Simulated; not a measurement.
Input for the program (plane-wave DFT, PAW):

```yaml
crystal:
  lattice:
    - [3.9997604067, 0.0, 0.0]
    - [0.0, 3.9997604067, 0.0]
    - [0.0, 0.0, 3.9997604067]
  atoms:
    - { symbol: Zn, position: [0.0, 0.0, 0.0] }
    - { symbol: Pt, position: [0.0, 0.5, 0.5] }
    - { symbol: Pt, position: [0.5, 0.0, 0.5] }
    - { symbol: Pt, position: [0.5, 0.5, 0.0] }
basis:
  ecutwfc: 420
kpoints:
  mp_grid: { grid: [12, 12, 12] }
hamiltonian:
  xc: pbesol
scf:
  occupations: { method: gaussian, width: 0.1 }
output:
  forces: true
  stress: true
  eigenvalues: true
```

Command:
```bash
dft run input.yaml --threads 1 --pin off --max-ram 2560MiB --backend cpu --events-out ev --progress --plain --runs-dir out
```

These are results of DFT PBEsol, scalar-relativistic, plane waves, PAW, not measurements.

From the run's log, abridged:

```
Pseudopotentials: kind: paw
Pseudopotential: Zn, paw, valence charge 12, recommended cutoff 420 eV (normal)
Pseudopotential: Pt, paw, valence charge 18, recommended cutoff 420 eV (normal)
Functional definition: PBEsol
Crystal: 4 atoms, lattice volume = 63.989 Å³
Basis set: ecut = 420 eV, 1237 PW (Γ), exchange–correlation on 54×54×54 points (8 copies of the dense FFT grid, shifted against one another)
Bands: 40, of which v1, the nominal top of the filled ones, is band 33 counted from 1 (32 counted from 0)
Symmetry: 48 space group operations
Space group: Pm-3m (ITA 221), of the structure as read, at distance tolerance 4.0e-5 Å
k-points: 84 of 1728
Initial density: superposition of atomic densities (neutral atoms: chi_scale 0, normalization atom), corrected by the library's trained network
Initial wavefunctions: pseudopotential atomic-orbital guess
Functional: x = pbesol(κ = 0.804, μ = 0.12345679), c = pbesol(β = 0.046)
SCF iter   1: F=—  HF=-40433.308484 eV  |F-HF|=—  |Δ(HF+E_count)|=         —  Δρ=8.92e-3  dr2=4.90e-2  ethr=1.77e-3  ⟨swp⟩=5.6  Hψ=11678  notcnv=0  defer=22
SCF iter   2: F=—  HF=-40433.301081 eV  |F-HF|=—  |Δ(HF+E_count)|=   7.40e-3  Δρ=4.23e-3  dr2=1.31e-2  ethr=7.42e-5  ⟨swp⟩=2.5  Hψ=5518  notcnv=0  defer=22
SCF iter   3: F=—  HF=-40433.298491 eV  |F-HF|=—  |Δ(HF+E_count)|=   2.59e-3  Δρ=1.66e-3  dr2=9.53e-4  ethr=1.98e-5  ⟨swp⟩=2.1  Hψ=4820  notcnv=0  defer=22
SCF iter   4: F=—  HF=-40433.297996 eV  |F-HF|=—  |Δ(HF+E_count)|=   4.95e-4  Δρ=5.64e-4  dr2=1.64e-4  ethr=1.44e-6  ⟨swp⟩=2.0  Hψ=4417  notcnv=0  defer=22
SCF iter   5: F=—  HF=-40433.297972 eV  |F-HF|=—  |Δ(HF+E_count)|=   2.36e-5  Δρ=1.37e-4  dr2=1.73e-5  ethr=2.49e-7  ⟨swp⟩=2.1  Hψ=5463  notcnv=0  defer=22
SCF iter   6: F=—  HF=-40433.298020 eV  |F-HF|=—  |Δ(HF+E_count)|=   4.84e-5  Δρ=2.89e-5  dr2=4.49e-7  ethr=2.62e-8  ⟨swp⟩=2.2  Hψ=4377  notcnv=0  defer=22
SCF iter   7: F=-40433.298020 eV  HF=-40433.298020 eV  |F-HF|=1.85e-8  |Δ(HF+E_count)|=   1.99e-8  Δρ=8.36e-6  dr2=3.78e-8  ethr=1.52e-10  ⟨swp⟩=7.3  Hψ=14115  notcnv=0
SCF 1 converged in 7 iterations: F = -40433.298020 eV  dr2 = 3.78e-8
SCF converged after 7 iterations
Free energy (F): -40433.298020 eV
Harris-Foulkes:  -40433.298020 eV  (|F-HF|=1.85e-8)
Internal energy: -40433.276320 eV  (E = F + TS)
E sigma→0 (E₀):  -40433.287170 eV
Entropy (-TS):   -0.021700 eV (-5.425 meV/atom)
Fermi energy:    18.263610 eV
--- Per-component energies (eV) ---
  E_band       = -489.171352
  E_kinetic    = 2037.369322
  E_local      = -6366.133561  (includes V_loc(G=0)·N_el)
  E_nonlocal   = 1224.151994
  E_hartree    = 2420.386301
  E_xc         = -913.476077
  E_vxc        = -955.500766  (∫ρ·V_xc dr)
  E_paw        = -29740.083174  (= ΣΔE_a)
  E_vpaw       = -1269.825547  (= ΣTr[D̂ρ^β])
  E_aug_tail   = 0.000269  (compensation charges beyond the density's cutoff)
  E_ewald      = -9097.149693
  E_core_change = 1.658298  (= ΣΔE_core)
  E_smearing   = -0.021700  (= −TS)
--- Forces (eV/Å), atoms counted from 1 ---
  atom   1  Zn     0.00000000     0.00000000     0.00000000
  atom   2  Pt     0.00000000     0.00000000     0.00000000
  atom   3  Pt     0.00000000     0.00000000     0.00000000
  atom   4  Pt     0.00000000     0.00000000     0.00000000
--- Stress (GPa, compression-positive) ---
      -18.161528       0.000000       0.000000
        0.000000     -18.161528       0.000000
        0.000000       0.000000     -18.161528
  P = ⅓ Tr σ = -18.1615 GPa (-181.615 kbar)
--- Band table (eV; the first three rows and the last of 84) ---
  k-point 0: bands = ["-79.8518", "-79.8271", "-79.8271", "-34.1540", "-34.1540", "-34.1540", "-33.9605", "-33.9605", "-33.9605", "-33.8934", "-33.8934", "-33.8934", "8.8662", "11.3029", "11.3029", "11.4924", "11.4924", "11.4924", "11.9520", "13.5477", "13.5477", "13.5477", "14.0943", "14.0943", "16.6306", "16.6306", "16.6306", "17.6352", "17.6352", "18.4976", "18.8933", "18.8933", "18.8933", "19.5616", "19.5616", "19.5616", "24.4228", "25.6130", "25.6130", "27.9529"]
  k-point 1: bands = ["-79.8514", "-79.8275", "-79.8271", "-34.1516", "-34.1516", "-34.1499", "-33.9612", "-33.9612", "-33.9607", "-33.8979", "-33.8951", "-33.8951", "8.9491", "11.3221", "11.3256", "11.5025", "11.5095", "11.5095", "12.0048", "13.5489", "13.5779", "13.5779", "14.0570", "14.1381", "16.5334", "16.5334", "16.6045", "17.5478", "17.6329", "18.4271", "18.4713", "18.4713", "18.8935", "19.1384", "20.0791", "20.0791", "24.4768", "25.5966", "25.8583", "28.0050"]
  k-point 2: bands = ["-79.8503", "-79.8286", "-79.8271", "-34.1450", "-34.1450", "-34.1381", "-33.9632", "-33.9632", "-33.9611", "-33.9109", "-33.8998", "-33.8998", "9.1947", "11.3745", "11.3871", "11.5306", "11.5577", "11.5577", "12.1566", "13.5524", "13.6660", "13.6660", "13.9372", "14.2713", "16.2801", "16.2801", "16.5328", "17.2860", "17.6214", "17.9077", "17.9077", "18.2244", "18.2335", "18.8940", "20.9146", "20.9146", "24.1663", "25.5513", "26.8584", "27.9941"]
  k-point 83: bands = ["-79.8353", "-79.8353", "-79.8353", "-34.2676", "-34.0888", "-34.0888", "-34.0888", "-33.9444", "-33.9444", "-33.8723", "-33.8723", "-33.8723", "11.2277", "11.2277", "11.2277", "11.6498", "11.8667", "11.8667", "13.1205", "13.1205", "13.1205", "14.9744", "14.9744", "14.9744", "16.5170", "16.5170", "16.5170", "17.1227", "17.1227", "17.4090", "17.4090", "17.4090", "18.1845", "18.5033", "18.5033", "18.5033", "22.1349", "22.7750", "22.7750", "22.7750"]
```

The calculation finished and met its thresholds.

Time: 11 s on 1 thread of Arm Neoverse V2 (shared host), peak memory 0.41 GiB.

Spin–orbit coupling is left out, which can shift energies with elements as heavy as these.